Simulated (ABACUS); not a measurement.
Nb3Au:

```
Au Nb
1.0
     5.21500    0.00000    0.00000
     0.00000    5.21500    0.00000
     0.00000    0.00000    5.21500
Au Nb
2 6
Direct
  0.50000 0.50000 0.50000
  0.00000 0.00000 0.00000
  0.00000 0.50000 0.25000
  0.00000 0.50000 0.75000
  0.50000 0.25000 0.00000
  0.75000 0.00000 0.50000
  0.50000 0.75000 0.00000
  0.25000 0.00000 0.50000
```

```yaml
Program: ABACUS 3.10.1
Task: single point
Functional: PBE
Potentials_or_basis: PseudoDojo NC SR 0.4.1 PBE standard
Cutoff: 1116 eV
Density_cutoff: 4463 eV
Basis: plane waves
k_mesh: 5 × 5 × 5
Occupations: fermi-dirac, width 0.05 eV
Spin: no spin polarisation
```

On this cell: pressure 2.6 GPa; largest force zero by symmetry; band gap on the k mesh none (metal or under the smearing width).

The same run follows on a disturbed copy (atoms moved at random, drawn with an rms of 0.05 Å):

```
CELL_PARAMETERS angstrom
5.21500 0.00000 0.00000
0.00000 5.21500 0.00000
0.00000 0.00000 5.21500
ATOMIC_POSITIONS crystal
Au 0.49465 0.50225 0.49394
Au 0.99785 0.00243 0.99379
Nb 0.00169 0.50504 0.24060
Nb 0.00734 0.49176 0.74278
Nb 0.50343 0.24737 0.01591
Nb 0.74076 0.00427 0.50261
Nb 0.49987 0.75484 0.00398
Nb 0.24776 0.99606 0.49584
```

**Question.** What changes?

**Answer.** The energy (extrapolated to zero smearing) moves by +8.9 meV/atom; pressure 3.0 GPa; largest force 0.644 eV/Å; band gap on the k mesh none (metal or under the smearing width).

Forces in eV/Å, atoms in the order of the input:
```
Au   0.351 -0.060  0.537
Au   0.090 -0.151  0.119
Nb  -0.228  0.006  0.188
Nb  -0.280  0.195  0.083
Nb  -0.184  0.298 -0.494
Nb   0.428 -0.110 -0.070
Nb   0.044 -0.340 -0.395
Nb  -0.222  0.162  0.033
```

Stress tensor (GPa, compression positive):
```
 2.94 -0.47 -0.02
-0.47  3.33 -0.03
-0.02 -0.03  2.63
```

Caveats: there are fewer bands than atomic start orbitals, so a level may be missed at k points of high symmetry.

Cost: of two timed runs behind this (PBE single point; inputs of 8 atoms), the shorter took 57 s of wall time and the longer 7.1 min, on 4 MPI ranks of Intel Xeon Platinum 8488C (Sapphire Rapids). Launch command: `OMP_NUM_THREADS=1 mpirun -np 4 abacus > log`. The hosts were shared, so the times are rough.
